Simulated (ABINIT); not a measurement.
**CrN: relaxation of cell and atoms with PBEsol**

CrN:

```xyz
2
Lattice="2.6718 0.0000 0.0000 -1.3359 2.3138 0.0000 0.0000 0.0000 2.5789" Properties=species:S:1:pos:R:3 pbc="T T T"
Cr    1.3359    0.7713    1.2895
N     0.0000    1.5426    0.0000
```

The cell comes from a database or a generator and needn't be the stable form of this composition.

| Item | Value |
| --- | --- |
| Program | ABINIT 10.8.3 (patched build) |
| Task | relaxation of cell and atoms |
| Functional | PBEsol |
| Potentials or basis | PseudoDojo NC SR PBEsol v0.4.1 standard |
| Cutoff | 1279 eV |
| k mesh | 8 × 8 × 8 |
| Occupations | fermi-dirac, width 0.05 eV |
| Spin | collinear spin, ferromagnetic start |
| Starting moments | [3.0, 0.0] μB |
| Cell freedom (optcell) | 2 |
| Optimiser (ionmov) | 2 |
| Cutoff smearing ecutsm (Ha) | 0.5 |
| Force stop (Ha/bohr) | 2e-05 |

- Relaxed volume: 7.81 Å³/atom
- Relaxed cell: a = 2.649 Å, b = 2.649 Å, c = 2.571 Å, α = 90.00°, β = 90.00°, γ = 120.00°
- Space group after relaxing (to 0.05 Å): P-6m2 (No. 187)
- Energy gained by relaxing: 4.0 meV/atom
- Ionic steps: 5
- Pressure after relaxing: 0.0 GPa
- Band gap on the k mesh: none (metal or under the smearing width)
- Net moment: 0.00 μB per cell

The path:
```
step  energy change (eV)  largest force (eV/Å)  pressure (GPa)  volume (Å³)
   1              0.0000                0.0000           -7.37        15.94
   2             -0.0077                0.0000            1.07        15.59
   3             -0.0080                0.0000            0.02        15.62
   4             -0.0080                0.0000           -0.01        15.62
   5             -0.0080                0.0000            0.00        15.62
```

Final structure:
```
Cr N
1.0
     2.64865    0.00000    0.00000
    -1.32433    2.29380    0.00000
     0.00000    0.00000    2.57121
Cr N
1 1
Cartesian
  1.3243 0.7646 1.2856
  0.0000 1.5292 0.0000
```

Wall time 120 s on 4 MPI ranks on Intel(R) Xeon(R) 6975P-C (Granite Rapids) (shared host), peak memory 0.36 GiB a rank.

Caveat: the starting moments collapsed, and a magnetic state may lie lower. With open d or f shells a metallic result of PBEsol can be an artefact of self-interaction; +U or a hybrid may open a gap.
